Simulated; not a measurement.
TiNi: the effect of functional

Crystal: TiNi.

```xyz
2
Lattice="3.0274 0.0000 0.0000 0.0000 3.0274 0.0000 0.0000 0.0000 3.0274" Properties=species:S:1:pos:R:3 pbc="T T T"
Ni    0.0000    0.0000    0.0000
Ti    1.5137    1.5137    1.5137
```

The cell comes from a database or a generator and needn't be the stable form of this composition.

The cell isn't the ideal one: volume scaled by 1.04.

Alike in all runs:

- Program: an electronic-structure code
- Task: single point
- Potentials or basis: built-in PAW
- k mesh: 9 × 9 × 9
- Occupations: fermi-dirac, width 0.05 eV
- Spin: collinear spin, ferromagnetic start
- Starting moments: [1.0, 1.0] μB

| functional | cutoff | pressure (GPa) | moment (μB) |
| --- | --- | --- | --- |
| LDA | 420 eV (not typed: the program's choice for these potentials) | -14.2 | 0.00 |
| PBEsol | 420 eV (not typed: the program's choice for these potentials) | -8.9 | 0.00 |
| r2SCAN | 500 eV (not typed: the program's choice for these potentials) | ? | ? |

Problem. What does the run with functional r2SCAN give?

Solution. Pressure -5.9 GPa; moment 0.62 μB.

Caveats: the PAW data sets come from PBE, with cores solved anew for the run's functional, which leaves a small shift of forces and pressure; the starting moments weren't kept (some runs); the magnetic or orbital state may not be the lowest (some runs).

Wall-clock times with 2 atoms in the input: LDA single point, 3 s; PBEsol single point, 3.1 s; r2SCAN single point, 10 s. They ran on 2 threads of Arm Neoverse V1. Launch command: `dft run input.yaml --threads 2 --pin off --max-ram 5632MiB --backend cpu --events-out ev --progress --plain --runs-dir out`. This isn't a like-for-like benchmark. The hosts were shared, so the times are rough. The program was a development build.
